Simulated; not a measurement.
## Convergence of MgTl

```
Mg Tl
1.0
     3.63500    0.00000    0.00000
     0.00000    3.63500    0.00000
     0.00000    0.00000    3.63500
Mg Tl
1 1
Direct
  0.00000 0.00000 0.00000
  0.50000 0.50000 0.50000
```

Atoms are numbered in the order listed.

Conventional cell: a = 3.635 Å, b = 3.635 Å, c = 3.635 Å, α = 90.00°, β = 90.00°, γ = 90.00°. Mg (atom 1) has 8 Tl at 3.15 Å as nearest neighbours. Around Tl (atom 2) lie 8 Mg at 3.15 Å.

The cell is COD entry 1523145, as deposited and not checked against the literature; nothing was relaxed. It is an old determination, and later ones may differ.

No spin–orbit coupling, which matters for the heavy atoms here.

The calculation used DFT, PBE, all-electron LAPW, scalar-relativistic.

Sampling and basis: a Γ-centred 9×9×9 k mesh, Fermi–Dirac smearing of 0.05 eV, basis error target 0.5 meV/atom, no spin polarisation. One setting is then changed at a time.

```csv
k mesh,free energy less the base's (meV/atom),P (GPa),cutoff chosen (eV)
9×9×9 (base),0.0,1.51,170
3×3×3,53.2,5.61,170
4×4×4,95.3,2.56,170
7×7×7,?,?,170
13×13×13,3.4,1.72,170
```

What belongs in the row "7×7×7", column "free energy less the base's (meV/atom)"?

5.5.

Give the missing entry: row "7×7×7", column "P (GPa)".

1.04.

Timing: 5 timed runs behind this (inputs of 2 atoms) needed 1.5 to 14 s of wall time each (median 3.7 s), on one thread of Arm Neoverse V2 (where recorded). Launch command of the longest: `dft run input.yaml --threads 1 --pin off --max-ram 2048MiB --backend cpu --events-out ev --progress --plain --runs-dir out`. Some hosts were shared, and the program was a development build.
